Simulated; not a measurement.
# CaMn2P2 (P-3m1): notebook, part 2 of 2

### Step 3. Relaxation of cell and atoms, PBEsol, collinear spin, ferromagnetic start, target pressure 20 GPa, at which the enthalpy is minimised

Contents of input.yaml:

```yaml
crystal:
  lattice:
    - [3.7945547274, 0.0, 0.0]
    - [-1.8972773637, 3.28618079, 0.0]
    - [0.0, 0.0, 6.781744]
  atoms:
    - { symbol: Mn, position: [0.6666666667, 0.3333333333, 0.38335], spin: 4.0 }
    - { symbol: Mn, position: [0.3333333333, 0.6666666667, 0.61665], spin: 4.0 }
    - { symbol: Ca, position: [0.0, 0.0, 0.0] }
    - { symbol: P, position: [0.3333333333, 0.6666666667, 0.281995] }
    - { symbol: P, position: [0.6666666667, 0.3333333333, 0.718005] }
hamiltonian:
  xc: pbesol
  pseudopotentials: { kind: paw }
magnetization:
  spin_polarized: true
kpoints:
  mp_grid: { grid: [6, 6, 3] }
scf:
  occupations: { method: fermi_dirac, width: 0.05 }
output:
  forces: true
  stress: true
  eigenvalues: true
  write_density: true
  write_potential: true
  elf: true
  volumetric_format: npy
relax:
  f_tol: 0.01
  max_steps: 40
  cell: { stress_tol: 0.05, p_target: 20.0 }
```

Potentials or basis: built-in PAW.

Command:

```sh
$ dft run input.yaml --threads 2 --pin off --max-ram 5632MiB --backend cpu --events-out ev --progress --plain --runs-dir out
```

The log of the run:

```text
Warning: RAYON_NUM_THREADS=2 ignored (pool sized by the plan → 2); use --threads N
Engine: dft, aarch64-unknown-linux-gnu
Pseudopotentials: kind: paw
Pseudopotential: Mn, paw, valence charge 15, recommended cutoff 420 eV (normal), Mn.paw
Pseudopotential: Ca, paw, valence charge 10, recommended cutoff 420 eV (normal), Ca.paw
Pseudopotential: P, paw, valence charge 5, recommended cutoff 420 eV (normal), P.paw
Functional definition: PBEsol
  exchange = pbesol_x
  correlation = pbesol_c
Crystal: 5 atoms, lattice volume = 84.566 Å³
Basis set: ecut = 420 eV, 1643 PW (Γ), exchange–correlation on 54×54×96 points (8 copies of the dense FFT grid, shifted against one another)
Bands: 35, of which v1, the nominal top of the filled ones, is band 25 counted from 1 (24 counted from 0)
Symmetry: 12 space group operations
Space group: P-3m1 (ITA 164), of the structure as read, at distance tolerance 4.4e-5 Å
Magnetic group: BNS 164.85 (UNI 1315), of the structure as read, at distance tolerance 4.4e-5 Å
k-points: 17 of 108
Non-local potential: Mn, projectors of the file, l = 0: 3, l = 1: 2, l = 2: 3, l = 3: 1
Non-local potential: Ca, projectors of the file, l = 0: 3, l = 1: 2, l = 2: 2
Non-local potential: P, projectors of the file, l = 0: 2, l = 1: 2, l = 2: 2
PAW form: soft (Blöchl's): semilocal exchange-correlation on the pseudo side does not see the compensation charge
PAW frozen core: Mn, regenerated for the run's functional, and the local potential with it (the file was generated under x = pbe(κ = 0.804, μ = 0.2195149727645171), c = pbe(β = 0.06672455060314922))
PAW frozen core: Ca, regenerated for the run's functional, and the local potential with it (the file was generated under x = pbe(κ = 0.804, μ = 0.2195149727645171), c = pbe(β = 0.06672455060314922))
PAW frozen core: P, regenerated for the run's functional, and the local potential with it (the file was generated under x = pbe(κ = 0.804, μ = 0.2195149727645171), c = pbe(β = 0.06672455060314922))
PAW one-centre angular grid: Mn, 590 points (default); XC on 64 Gauss nodes
PAW one-centre angular grid: Ca, 110 points (default); XC on 64 Gauss nodes
PAW one-centre angular grid: P, 110 points (default); XC on 64 Gauss nodes
Initial density: superposition of atomic densities (chi_scale 0.1, normalization cell, long waves kept (reshape's long-wave potential 0.13 eV rms))
Starting moments: Σ|m| = 8 μB on 2 of 5 sites
Initial wavefunctions: pseudopotential atomic-orbital guess
Functional: x = pbesol(κ = 0.804, μ = 0.12345679012345678), c = pbesol(β = 0.046)
SCF iter   1: F=—  HF=-11014.318527 eV  |F-HF|=—  |Δ(HF+E_count)|=         —  Δρ=5.96e-2 (↑5.96e-2 ↓2.48e-2)  dr2=1.06e1  dr2_m=7.29e-1  M=6.528 μB ∫|m|=7.060 μB  β_m=0.30  ethr=3.10e-3  ⟨swp⟩=9.8  Hψ=6355  notcnv=0
Mixer restart at iter 1: flushing history
preconditioner: auto → Kerker (q_TF=auto, 2.500 Å⁻¹)  [metal: Δε(μ)=0.025 eV  Ē_g=6.819 eV  σ=0.050 eV  W_gap=0.12  n_scr=22 (ndim 8)  ℏωp=20.6 eV  f_vac=0.000  D(μ)=6.04/eV (n_scr^D=66)]
spin=Collinear: Kerker preconditioning applied to the charge; magnetization (m = ρ↑ − ρ↓) channel mixes plain (no charge-response kernel on spin).
SCF iter   2: F=—  HF=-11012.748969 eV  |F-HF|=—  |Δ(HF+E_count)|=    1.57e0  Δρ=2.80e-2 (↑2.80e-2 ↓2.46e-2)  dr2=2.82e0  dr2_m=3.61e-1  M=6.371 μB ∫|m|=6.911 μB  β_m=0.42  ethr=3.10e-3  ⟨swp⟩=3.2  Hψ=2160  notcnv=0  defer=84
SCF iter   3: F=—  HF=-11013.341461 eV  |F-HF|=—  |Δ(HF+E_count)|=   5.92e-1  Δρ=2.77e-2 (↑1.89e-2 ↓2.77e-2)  dr2=4.47e-1  dr2_m=3.72e-1  M=5.841 μB ∫|m|=6.413 μB  β_m=0.71  ethr=3.10e-3  ⟨swp⟩=2.8  Hψ=1585  notcnv=0  defer=84
SCF iter   4: F=—  HF=-11014.399216 eV  |F-HF|=—  |Δ(HF+E_count)|=    1.06e0  Δρ=2.28e-2 (↑1.57e-2 ↓2.28e-2)  dr2=2.34e-1  dr2_m=2.72e-1  M=5.091 μB ∫|m|=5.749 μB  β_m=0.61  ethr=8.94e-4  ⟨swp⟩=3.1  Hψ=1961  notcnv=0  defer=82
[... 122 lines left out ...]
basis re-selected at this cell: Δ(F+E_penalty+E_count) = +1.641e-3 eV, ΔP = -0.014 GPa vs the last step (what re-selecting the basis moved, of the pressure what is left beyond the Pulay correction that the steps carried, after the strain that the cell walked since its last selection, with what the two solves' SCF thresholds leave and, on support functions, any second-order correction that the steps lacked; it is no measure of the basis error at this ecutwfc). The dense FFT grid was sized anew with the basis: this SCF ran on 24×24×45 points, the steps before it on 27×27×48, so part of this shift can come from that change (see relax.cell in the input reference). This SCF's stress stands 2.93e-2 GPa from its target on what of the cell is left free (relax.cell.stress_tol is 5.00e-2 GPa) and its largest allowed force component is 1.98e-3 eV/Å (relax.f_tol is 1.00e-2 eV/Å): within both
SCF converged after 11 iterations
Magnetization: 2.4259 μB (26.2130 up, 23.7870 down)
Absolute magnetization: 2.7018 μB (∫|ρ↑−ρ↓|, with the PAW one-centre terms)
Spin contamination: 0.0525 ħ² per cell (⟨S²⟩ above its minimum at these occupations)
Per-site moments (μB) at R_I (Å): [(1.1370709510930703, 0.8922028760585973), (1.13707095109307, 0.892202876058597), (0.00042300149208558994, 1.1103527735092182), (-0.0381642003766493, 0.8922028760585973), (-0.03816420037664924, 0.892202876058597)]
Free energy (F): -11014.318838 eV
Harris-Foulkes:  -11014.318838 eV  (|F-HF|=1.82e-12)
Internal energy: -11014.283767 eV  (E = F + TS)
E sigma→0 (E₀):  -11014.301303 eV
Entropy (-TS):   -0.035072 eV (-7.014 meV/atom)
Fermi energy:    13.787671 eV
--- Per-component energies (eV) ---
  E_band       = -508.305142
  E_kinetic    = 1061.946234
  E_local      = -5678.294878  (includes V_loc(G=0)·N_el)
  E_nonlocal   = 615.717926
  E_hartree    = 2382.520727
  E_xc         = -496.491590
  E_vxc        = -598.953197  (∫ρ·V_xc dr)
  E_paw        = -4484.735025  (= ΣΔE_a)
  E_vpaw       = -673.762643  (= ΣTr[D̂ρ^β])
  E_aug_tail   = -0.000018  (compensation charges beyond the density's cutoff)
  E_ewald      = -4415.497429
  E_core_change = 0.550287  (= ΣΔE_core)
  E_smearing   = -0.035072  (= −TS)
  E_closure    = 0.000000  (closes the sum)
  Σ components = -11014.318838   (vs F -11014.318838, Δ=0.00e0)
--- Forces (eV/Å), atoms counted from 1 ---
  atom   1  Mn    -0.00000000     0.00000000     0.00197529
  atom   2  Mn     0.00000000     0.00000000    -0.00197529
  atom   3  Ca     0.00000000     0.00000000     0.00000000
  atom   4  P     -0.00000000     0.00000000     0.00170882
  atom   5  P      0.00000000    -0.00000000    -0.00170882
  max |Σ_I F_I| component: 2.17e-19 eV/Å
--- Stress (GPa, compression-positive) ---
       19.992728      -0.000000      -0.000000
       -0.000000      19.992728       0.000000
       -0.000000       0.000000      19.970707
  P = ⅓ Tr σ = 19.9854 GPa (199.854 kbar)
--- Band table (eV; the first three rows and the last of 34) ---
  k-point 0 ↑: bands = ["-65.6363", "-65.5804", "-34.6811", "-34.6811", "-34.5605", "-34.5605", "-34.4292", "-34.2987", "-25.6022", "-7.0210", "-6.6885", "-6.6885", "0.9532", "2.7601", "8.0067", "9.3297", "9.3297", "9.6719", "9.7518", "9.7518", "11.7385", "11.7385", "13.0039", "13.3536", "13.3536", "15.6563", "15.6563", "16.0426", "16.8462", "17.5263", "17.5263", "17.7503", "17.7503", "19.0332", "19.3756"]
  k-point 1 ↑: bands = ["-65.6363", "-65.5804", "-34.6811", "-34.6811", "-34.5605", "-34.5605", "-34.4291", "-34.2988", "-25.6022", "-7.0269", "-6.6886", "-6.6886", "1.2692", "2.3063", "8.1649", "9.2353", "9.2353", "9.8499", "9.8499", "9.8868", "11.8691", "11.8691", "12.9992", "13.2133", "13.2133", "14.7770", "15.5517", "15.5517", "17.1083", "17.1083", "18.0992", "18.0992", "18.1185", "19.3880", "20.1163"]
  k-point 2 ↑: bands = ["-65.6330", "-65.5836", "-34.6863", "-34.6846", "-34.5809", "-34.5571", "-34.4094", "-34.3008", "-25.5918", "-6.9893", "-6.8000", "-6.7109", "1.3186", "2.8792", "8.3083", "9.0354", "9.3210", "9.4799", "9.8849", "9.9850", "11.6357", "11.7032", "12.5944", "13.1962", "13.2800", "14.4405", "15.4973", "15.5113", "16.4153", "16.7904", "16.8419", "18.2669", "18.7549", "19.3200", "19.3248"]
  k-point 16 ↓: bands = ["-64.2905", "-64.2905", "-33.3913", "-33.3530", "-33.3530", "-33.2138", "-33.1077", "-33.1077", "-25.5552", "-6.9754", "-6.9754", "-6.8839", "3.2107", "3.2107", "8.8511", "8.8511", "9.0536", "9.5958", "10.6298", "10.6298", "11.7360", "12.3672", "12.9878", "12.9878", "13.4783", "14.3772", "14.3772", "15.2767", "15.2767", "16.6754", "18.6935", "18.6935", "19.2034", "20.7527", "20.8131"]
--- Relaxed structure (6 steps of the walk, 6 accepted, 1 SCFs on fresh bases) ---
  F+E_penalty+E_count = -11014.31883834 eV   max|allowed force component| = 1.975e-3 eV/Å   (the final SCF, on the basis selected at the relaxed cell)
  cell:  # Å, volume = 69.5749 Å³
    - [3.563175314260479, -1.0308868167671158e-32, -6.222904112288336e-17]
    - [-1.7815876571302396, 3.0858003402871756, 3.111452056144168e-17]
    - [-1.1121764121943972e-16, -5.65066322747216e-33, 6.327723211145015]
  atoms:
    - { symbol: Mn, position: [0.6666666666666665, 0.3333333333333333, 0.3798968217281796] }
    - { symbol: Mn, position: [0.3333333333333333, 0.6666666666666666, 0.6201031782718205] }
    - { symbol: Ca, position: [-1.0251952428356668e-34, 8.595684267806471e-35, 1.2789656141376074e-20] }
    - { symbol: P, position: [0.3333333333333333, 0.6666666666666666, 0.27434037551520934] }
    - { symbol: P, position: [0.6666666666666665, 0.3333333333333333, 0.7256596244847905] }
```

Run time: 27 s. Hardware: 2 threads of Arm Neoverse V2, shared host; peak memory 0.44 GiB.

Results:

| Quantity | Value |
| --- | --- |
| Free energy | -11014.3188 eV |
| Relaxed volume | 13.91 Å³/atom |
| Relaxed cell | a = 3.563 Å, b = 3.563 Å, c = 6.328 Å, α = 90.00°, β = 90.00°, γ = 120.00° |
| Space group after relaxing (to 0.05 Å) | P-3m1 (No. 164) |
| Energy change on relaxing (the enthalpy is what falls) | +106.0 meV/atom |
| Ionic steps | 7 |
| Pressure after relaxing | 20.0 GPa |
| Band gap on the k mesh | none (metal or under the smearing width) |
| Net moment | 2.43 μB per cell |
| Absolute moment | 2.70 μB per cell |
| Site moments | Mn +1.14; Ca +0.00; P -0.04 μB |

The path:
```tsv
step	energy change (eV)	largest force (eV/Å)	volume (Å³)
1	0.0000	0.3214	84.57
2	0.1213	0.5363	74.42
3	0.7221	0.1751	68.18
4	0.5176	0.0480	69.66
5	0.5261	0.0170	69.59
6	0.5281	0.0021	69.57
7	0.5298	0.0020	69.57
```

Final structure:
```
Mn Ca P
1.0
     3.56318    0.00000    0.00000
    -1.78159    3.08580    0.00000
     0.00000    0.00000    6.32772
Mn Ca P
2 1 2
Direct
  0.66667 0.33333 0.37990
  0.33333 0.66667 0.62010
  0.00000 0.00000 0.00000
  0.33333 0.66667 0.27434
  0.66667 0.33333 0.72566
```

Levels at points of the mesh, in eV from the Fermi level:
Spin up:
```
            k point  band 24  band 25  band 26  band 27  band 28  band 29
 (0.00, 0.00, 0.00)    -0.43    -0.43     1.87     1.87     2.25     3.06
(0.00, -0.50, 0.00)    -1.18    -0.74    -0.62    -0.54    -0.47     0.76
```
Spin down:
| k point | band 19 | band 20 | band 21 | band 22 | band 23 | band 24 | band 25 | band 26 | band 27 | band 28 |
| --- | --- | --- | --- | --- | --- | --- | --- | --- | --- | --- |
| (0.00, 0.00, 0.00) | -3.52 | -3.52 | -1.30 | -1.30 | 0.31 | 0.52 | 0.52 | 2.40 | 2.45 | 2.45 |
| (0.00, -0.50, 0.00) | -3.15 | -2.51 | -1.84 | -1.56 | -0.85 | -0.17 | -0.09 | 0.36 | 0.47 | 0.50 |

Caveat: the volume moved by over 15 %; the plane-wave basis is chosen anew once the cell has moved, so the energies of steps on either side of that aren't comparable; only a ferromagnetic start was run, and an antiferromagnetic order may lie lower in energy; the PAW data sets come from PBE, with cores solved anew for the run's functional, which leaves a small shift of forces and pressure.

### Step 4. Relaxation of cell and atoms, PBEsol, collinear spin, ferromagnetic start, target pressure 30 GPa, at which the enthalpy is minimised

Changes to input.yaml since step 3:

```diff
@@ -24,6 +24,2 @@
   eigenvalues: true
-  write_density: true
-  write_potential: true
-  elf: true
-  volumetric_format: npy
 relax:
@@ -31,2 +27,2 @@
   max_steps: 40
-  cell: { stress_tol: 0.05, p_target: 20.0 }
+  cell: { stress_tol: 0.05, p_target: 30.0 }
```

Command:

```sh
$ dft run input.yaml --threads 2 --pin off --max-ram 5632MiB --backend cpu --events-out ev --progress --plain --runs-dir out
```

Wall time 28 s (2 threads of Arm Neoverse V2, shared host); peak memory 0.43 GiB.

Results (log left out):

| Property | Result |
| --- | --- |
| Free energy | -11013.7970 eV |
| Relaxed volume | 13.24 Å³/atom |
| Relaxed cell | a = 3.511 Å, b = 3.511 Å, c = 6.203 Å, α = 90.00°, β = 90.00°, γ = 120.00° |
| Space group after relaxing (to 0.05 Å) | P-3m1 (No. 164) |
| Energy change on relaxing (the enthalpy is what falls) | +210.3 meV/atom |
| Ionic steps | 8 |
| Pressure after relaxing | 30.0 GPa |
| Largest force after relaxing | 0.004 eV/Å |
| Band gap on the k mesh | none (metal or under the smearing width) |
| Net moment | 2.09 μB per cell |
| Absolute moment | 2.31 μB per cell |
| Site moments | Mn +0.97; Ca +0.00; P -0.03 μB |

Forces on the atoms (eV/Å):
```
Mn   0.000  0.000 -0.004
Mn   0.000  0.000  0.004
Ca   0.000  0.000  0.000
P    0.000  0.000  0.003
P    0.000  0.000 -0.003
```

The path:
| step | energy change (eV) | largest force (eV/Å) | volume (Å³) |
| --- | --- | --- | --- |
| 1 | 0.0000 | 0.3214 | 84.57 |
| 2 | 0.1349 | 0.4126 | 74.01 |
| 3 | 1.5792 | 0.1442 | 63.74 |
| 4 | 0.9560 | 0.1009 | 66.72 |
| 5 | 1.0496 | 0.0201 | 66.20 |
| 6 | 1.0522 | 0.0219 | 66.18 |
| 7 | 1.0496 | 0.0041 | 66.20 |
| 8 | 1.0516 | 0.0042 | 66.20 |

Final structure:
```xyz
5
Lattice="3.5105 0.0000 0.0000 -1.7553 3.0402 0.0000 0.0000 0.0000 6.2025" Properties=species:S:1:pos:R:3 pbc="T T T"
Mn    1.7553    1.0134    2.3517
Mn    0.0000    2.0268    3.8508
Ca    0.0000    0.0000    0.0000
P     0.0000    2.0268    1.6804
P     1.7553    1.0134    4.5221
```

Levels at points of the mesh, in eV from the Fermi level:
Spin up:
```
            k point  band 23  band 24  band 25  band 26  band 27  band 28  band 29  band 30
 (0.00, 0.00, 0.00)    -0.65    -0.32    -0.32     1.97     1.97     2.36     3.20     4.02
(0.00, -0.50, 0.00)    -1.67    -1.11    -0.76    -0.50    -0.39    -0.33     0.95     2.30
```
Spin down:
| k point | band 21 | band 22 | band 23 | band 24 | band 25 | band 26 | band 27 | band 28 |
| --- | --- | --- | --- | --- | --- | --- | --- | --- |
| (0.00, 0.00, 0.00) | -1.43 | -1.43 | 0.32 | 0.50 | 0.50 | 2.45 | 2.45 | 2.50 |
| (0.00, -0.50, 0.00) | -1.98 | -1.68 | -0.94 | -0.21 | -0.17 | 0.34 | 0.42 | 0.48 |

Caveat: the volume moved by over 15 %; the plane-wave basis is chosen anew once the cell has moved, so the energies of steps on either side of that aren't comparable; only a ferromagnetic start was run, and an antiferromagnetic order may lie lower in energy; the PAW data sets come from PBE, with cores solved anew for the run's functional, which leaves a small shift of forces and pressure.

### Step 5. Summary

| cell | target pressure (GPa) | gap on the mesh (eV) | pressure (GPa) | moment (μB) |
| --- | --- | --- | --- | --- |
| relaxed to 10 GPa | 10 | none | 10.0 | 2.84 |
| relaxed to 20 GPa | 20 | none | 20.0 | 2.43 |
| relaxed to 30 GPa | 30 | none | 30.0 | 2.09 |

Alike in all rows: task relaxation of cell and atoms; level PBEsol; potentials or basis built-in PAW; spin collinear, ferromagnetic start; k mesh 6 × 6 × 3; cutoff (eV) 420; smearing fermi-dirac 0.05 eV.

Caveats: the plane-wave basis is chosen anew once the cell has moved, so the energies of steps on either side of that aren't comparable; only a ferromagnetic start was run, and an antiferromagnetic order may lie lower in energy; the PAW data sets come from PBE, with cores solved anew for the run's functional, which leaves a small shift of forces and pressure; the volume moved by over 15 % (some runs).

Absolute energies hang on the potentials; compare differences alone.
